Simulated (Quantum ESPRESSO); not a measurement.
# MnBr2 under changes of volume

One of the cells (26.075 Å³/atom); the others are scaled copies at fixed shape and fractional positions:

```
Br Mn
1.0
     3.82000    0.00000    0.00000
    -1.91000    3.30822    0.00000
     0.00000    0.00000    6.19000
Br Mn
2 1
Direct
  0.66667 0.33333 0.75000
  0.33333 0.66667 0.25000
  0.00000 0.00000 0.00000
```

```yaml
Program: Quantum ESPRESSO 7.5
Functional: PBEsol
Potentials_or_basis: GBRV 1.5 PBEsol
Cutoff: 612 eV
Density_cutoff: 4898 eV
k_mesh: 8 × 8 × 5
Occupations: fermi-dirac, width 0.05 eV
Spin: collinear spin, ferromagnetic start
Starting_moments: "[0.0, 0.0, 4.0] μB"
```

| volume (Å³/atom) | energy over the lowest point (meV/atom) | pressure (GPa) | gap on the mesh (eV) |
| --- | --- | --- | --- |
| 24.511 | ? | ? | ? |
| 25.032 | 0.00 | 0.4 | 1.24 |
| 25.554 | 0.05 | -0.6 | 1.32 |
| 26.075 | 3.07 | -1.4 | 1.40 |
| 26.597 | 8.77 | -2.2 | 1.47 |
| 27.118 | 16.86 | -2.9 | 1.54 |
| 27.640 | 27.06 | -3.5 | 1.60 |

Problem. What does the run at 24.511 Å³/atom give?

Solution. Energy over the lowest point 3.32 meV/atom; pressure 1.5 GPa; gap on the mesh 1.15 eV.

Worked out: A Birch-Murnaghan fit of order 3 (a polynomial in V^(-2/3)) to the other rows has its minimum at 25.28 Å³/atom with B0 = V·E''(V) = 47 GPa and B' = 4.5 at fixed shape and positions, which overstates the stiffness. It gives 3.31 meV/atom at 24.511 Å³/atom, against the run's 3.32, and -dE/dV = 1.6 GPa, against 1.5. A straight line through the other rows of the gap, of slope 3.65 eV per unit of ln V, extrapolates to 1.17 eV, against the run's 1.15.

Energies are extrapolated to zero smearing.

Caveats: an odd mesh through Γ misses points on the zone boundary, where band edges often lie; this functional lacks dispersion, which binds the layers, so the pressure and a relaxed spacing across them are unreliable. Spin-orbit coupling on Br is left out.

Cost: 7 timed runs behind this (PBEsol single point; inputs of 3 atoms) took 44 to 55 s of wall time each (median 50 s), on 2 MPI ranks of Intel Xeon 6975P-C (Granite Rapids). Launch command: `OMP_NUM_THREADS=1 mpirun -n 2 pw.x -nk 2 -in pw.in > pw.out`. The hosts were shared, so the times are rough.
